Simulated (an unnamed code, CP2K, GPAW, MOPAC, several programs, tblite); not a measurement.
# AlGaN2 (P3m1) from semi-empirical methods to plane-wave DFT

AlGaN2 (P3m1) from a database structure, relaxed with r2SCAN in the unnamed code, was computed with several methods. Space group P3m1 (No. 156), trigonal; conventional cell a = 3.143 Å, c = 5.093 Å, 10.90 Å³ an atom. Around Al lie 4 N at 1.89–1.90 Å; around Ga lie 4 N at 1.93–1.96 Å; around N lie 3 Al at 1.90 Å and 1 Ga at 1.96 Å; around N lie 1 Al at 1.89 Å and 3 Ga at 1.93 Å. Calculated for a static, non-magnetic cell.

```cif
data_structure
_symmetry_space_group_name_H-M 'P 1'
_symmetry_Int_Tables_number 1
_cell_length_a 3.1434
_cell_length_b 3.1434
_cell_length_c 5.0930
_cell_angle_alpha 90.000
_cell_angle_beta 90.000
_cell_angle_gamma 120.000
_cell_volume 43.58
loop_
_atom_site_label
_atom_site_type_symbol
_atom_site_fract_x
_atom_site_fract_y
_atom_site_fract_z
_atom_site_occupancy
Al1 Al 0.00000 0.00000 0.99933 1
Ga1 Ga 0.66667 0.33333 0.49733 1
N1 N 0.66667 0.33333 0.11218 1
N2 N 0.00000 0.00000 0.62757 1
```

Gaps and times are for a single point on this cell; volume and bulk modulus come from each method's own relaxation or energy curve at fixed shape, which is too stiff where a cell has free coordinates or axes. Times are rough, from shared hosts (Arm Neoverse V2), and each method has its own mesh and cell size. A double dagger marks a value from a curve with shape and coordinates held. PM6 (MOPAC), PM7 (MOPAC), GFN1-xTB (tblite), GFN2-xTB (tblite) treat a cluster of cells at its zone centre, which samples few k points: where these miss a band edge, the gap comes out too large for that reason alone. Gaps from k meshes are read at a limited set of points (mesh, symmetry points, PBE's band edges), so each method's own least gap may be somewhat smaller. xTB and the PM methods were fitted mostly to molecules, and can miss a solid's gap by electronvolts. Minimal bases can be far off for gaps. GLLB-SC's gap includes the derivative discontinuity. d marks a direct gap, i an indirect one (no mark: not told apart), a dash a value that wasn't computed or didn't pass its checks.

| method | kind | gap (eV) | own volume (Å³/atom) | bulk modulus (GPa) | atoms computed | processor time |
| --- | --- | --- | --- | --- | --- | --- |
| light PBE (260 eV and a coarse mesh) | light plane-wave | 2.61 d | – | – | 4 | 1 s |
| PBE | semilocal | 2.90 d | 11.20 | 184‡ | 4 | 7.2 s |
| GLLB-SC (GPAW) | model potential | 4.18 | – | – | 4 | – |
| PBE/single zeta (GPAW) | small basis | 2.99 d | – | – | 4 | – |
| PBE/SZV (CP2K) | small basis | 3.02 d | 11.78‡ | 166‡ | 4 | – |
| PM7 (MOPAC) | semi-empirical | 7.79 | – | – | 128 | – |
| PM6 (MOPAC) | semi-empirical | 6.36 | – | – | 128 | – |
| GFN1-xTB (tblite) | tight binding | 1.17 | – | – | 128 | – |
| r2SCAN | semilocal | 3.39 d | 10.90 | 205‡ | 4 | 16 s |
| GFN2-xTB (tblite) | tight binding | 2.37 | – | – | 128 | – |
| PBE/DZVP (CP2K) | small basis | 2.91 d | 11.27‡ | 180‡ | 4 | – |

Against r2SCAN (3.39 eV) and with closed or daggered gaps left aside, the nearest gap at the points sampled is that of PBE/SZV (CP2K) (-0.37 eV) and the farthest that of PM7 (MOPAC) (+4.40 eV). r2SCAN is only a yardstick of convenience: semilocal gaps usually lie below measured ones, which GLLB-SC and hybrids aim to mend.

Volumes against r2SCAN's: PBE +2.8 %.
